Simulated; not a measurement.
Input of a run:

input.yaml

```yaml
crystal:
  lattice:
    - [0.0, 3.095, 3.095]
    - [3.095, 0.0, 3.095]
    - [3.095, 3.095, 0.0]
  atoms:
    - { symbol: Sb, position: [0.0, 0.0, 0.0] }
    - { symbol: "Y", position: [0.5, 0.5, 0.5] }
hamiltonian:
  xc: rpbe
  pseudopotentials: { kind: paw }
kpoints:
  mp_grid: { grid: [8, 8, 8] }
  band_path:
    path:
      - [[0.0, 0.0, 0.0], [0.5, 0.0, 0.5], [0.5, 0.25, 0.75], [0.375, 0.375, 0.75], [0.0, 0.0, 0.0], [0.5, 0.5, 0.5], [0.625, 0.25, 0.625], [0.5, 0.25, 0.75], [0.5, 0.5, 0.5], [0.375, 0.375, 0.75]]
      - [[0.625, 0.25, 0.625], [0.5, 0.0, 0.5]]
    npoints: 14
scf:
  occupations: { method: fermi_dirac, width: 0.05 }
  n_extra_bands: 6
output:
  forces: true
  stress: true
  eigenvalues: true
  fatbands: false
```

Potentials or basis: built-in PAW.

The run is started by

```console
$ dft run input.yaml --threads 2 --pin off --max-ram 5632MiB --backend cpu --events-out ev --progress --plain --runs-dir out
```

(1) What does it give for the pressure?

(2) What does it give for the band gap on the k mesh?

Answers

(1) 2.1 GPa.

(2) none (metal or under the smearing width).

Caveat: spin-orbit coupling is left out, which moves the levels of the heavy elements; the PAW data sets come from PBE, with cores solved anew for the run's functional, which leaves a small shift of forces and pressure.

A run of the RPBE band structure behind this (2 atoms in its input) took 2.4 s on 2 threads of Arm Neoverse V2, with a peak memory of 0.34 GiB. The host was shared with other jobs. The program was a development build.
